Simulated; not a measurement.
# Si3N4 (Nierite): properties at the relaxed cell

One table from this session's results is given with a row withheld; the runs are named, their logs left out.

Method: DFT PBE, scalar-relativistic, plane waves, PAW.

## The system as given

Symmetry: P31c, No. 159, trigonal system. The conventional cell has a = 7.812 Å, b = 7.812 Å, c = 5.662 Å, α = 90.00°, β = 90.00°, γ = 120.00°. Around Si (site symmetry 1) lie 4 N at 1.74 to 1.76 Å. Around Si (site symmetry 1) lie 4 N at 1.73 to 1.75 Å. Around N (site symmetry 3) lie 3 Si at 1.74 Å. N (site symmetry 1) is surrounded by 3 Si at 1.75 to 1.76 Å. N (site symmetry 1) is surrounded by 3 Si at 1.73 to 1.75 Å.

As a file:

```cif
data_structure
_symmetry_space_group_name_H-M 'P31c'
_symmetry_Int_Tables_number 159
_cell_length_a 7.8120
_cell_length_b 7.8120
_cell_length_c 5.6624
_cell_angle_alpha 90.000
_cell_angle_beta 90.000
_cell_angle_gamma 120.000
_cell_volume 299.26
loop_
_atom_site_label
_atom_site_type_symbol
_atom_site_symmetry_multiplicity
_atom_site_Wyckoff_symbol
_atom_site_fract_x
_atom_site_fract_y
_atom_site_fract_z
_atom_site_occupancy
Si1 Si 6 c 0.51214 0.08245 0.19329 1
Si2 Si 6 c 0.16728 0.25346 0.98504 1
N1 N 2 a 0.00000 0.00000 0.98570 1
N2 N 2 b 0.33333 0.66667 0.63754 1
N3 N 6 c 0.34455 0.95450 0.96605 1
N4 N 6 c 0.31883 0.31456 0.23114 1
```

This cell was relaxed beforehand with the same method: volume 10.69 Å³/atom, gap on the mesh 4.66 eV.

Set-up of the first run:

File input.yaml:

```yaml
crystal:
  lattice:
    - [7.8119639632, 0.0, 0.0]
    - [-3.9059819816, 6.7653592456, 0.0]
    - [0.0, 0.0, 5.6624373622]
  atoms:
    - { symbol: Si, position: [0.5121445401, 0.0824507804, 0.1932857369] }
    - { symbol: Si, position: [0.9175492196, 0.4296937597, 0.1932857369] }
    - { symbol: Si, position: [0.5703062403, 0.4878554599, 0.1932857369] }
    - { symbol: Si, position: [0.0824507804, 0.5121445401, 0.6932857369] }
    - { symbol: Si, position: [0.4296937597, 0.9175492196, 0.6932857369] }
    - { symbol: Si, position: [0.4878554599, 0.5703062403, 0.6932857369] }
    - { symbol: Si, position: [0.1672752415, 0.2534605877, 0.9850419932] }
    - { symbol: Si, position: [0.7465394123, 0.9138146538, 0.9850419932] }
    - { symbol: Si, position: [0.0861853462, 0.8327247585, 0.9850419932] }
    - { symbol: Si, position: [0.2534605877, 0.1672752415, 0.4850419932] }
    - { symbol: Si, position: [0.9138146538, 0.7465394123, 0.4850419932] }
    - { symbol: Si, position: [0.8327247585, 0.0861853462, 0.4850419932] }
    - { symbol: "N", position: [0.0, 0.0, 0.9856970746] }
    - { symbol: "N", position: [0.0, 0.0, 0.4856970746] }
    - { symbol: "N", position: [0.3333333333, 0.6666666667, 0.6375377206] }
    - { symbol: "N", position: [0.6666666667, 0.3333333333, 0.1375377206] }
    - { symbol: "N", position: [0.3445532541, 0.9545008622, 0.9660512342] }
    - { symbol: "N", position: [0.0454991378, 0.3900523919, 0.9660512342] }
    - { symbol: "N", position: [0.6099476081, 0.6554467459, 0.9660512342] }
    - { symbol: "N", position: [0.9545008622, 0.3445532541, 0.4660512342] }
    - { symbol: "N", position: [0.3900523919, 0.0454991378, 0.4660512342] }
    - { symbol: "N", position: [0.6554467459, 0.6099476081, 0.4660512342] }
    - { symbol: "N", position: [0.3188258438, 0.3145552911, 0.2311427706] }
    - { symbol: "N", position: [0.6854447089, 1.0042705527, 0.2311427706] }
    - { symbol: "N", position: [-0.0042705527, 0.6811741562, 0.2311427706] }
    - { symbol: "N", position: [0.3145552911, 0.3188258438, 0.7311427706] }
    - { symbol: "N", position: [1.0042705527, 0.6854447089, 0.7311427706] }
    - { symbol: "N", position: [0.6811741562, -0.0042705527, 0.7311427706] }
basis:
  ecutwfc: 420
kpoints:
  mp_grid: { grid: [6, 6, 4] }
hamiltonian:
  xc: pbesol
scf:
  occupations: { method: gaussian, width: 0.02 }
output:
  forces: true
  stress: true
  eigenvalues: true
relax:
  adjacent_minimum: "off"
  f_tol: 0.005
  max_steps: 50
  cell: { stress_tol: 0.05 }
```

Started as:

```
dft run input.yaml --threads 8 --pin off --max-ram 22528MiB --backend cpu --events-out ev --progress --plain --runs-dir out
```

Steps of the session up to this table: The cell under PBEsol; Relaxing with PBE+D3(BJ); Relaxing with LDA; The cell under r2SCAN.

One of the session's tables, all rows but one given; the rest of the session is left out.

It belongs to the step «One structure, several functionals». 

| functional | a (Å) | b (Å) | c (Å) | volume (Å³/atom) | gap on the mesh (eV) |
| --- | --- | --- | --- | --- | --- |
| PBE | 7.812 | 7.812 | 5.662 | 10.69 | 4.66 |
| PBEsol | 7.771 | 7.771 | 5.633 | 10.52 | 4.55 |
| PBE+D3(BJ) | 7.765 | 7.765 | 5.631 | 10.50 | 4.70 |
| LDA | 7.720 | 7.720 | 5.596 | 10.32 | 4.58 |
| r2SCAN | ? | ? | ? | ? | ? |

Estimate the missing values for r2SCAN.

As computed: a (Å): 7.752; b (Å): 7.752; c (Å): 5.619; volume (Å³/atom): 10.45; gap on the mesh (eV): 5.34. In the column «a (Å)» it lies between LDA (7.720) and PBE+D3(BJ) (7.765).

Wall time of the runs with 28 atoms in the input, where recorded: PBE cell relaxation, 37 s; PBE+D3(BJ) cell relaxation, 66 s; PBEsol cell relaxation, 72 s; LDA cell relaxation, 76 s; r2SCAN cell relaxation, 1.7 min. They ran on 8 threads of Intel Xeon at 2.7 GHz. This isn't a like-for-like benchmark. The hosts were shared, and the program was a development build.
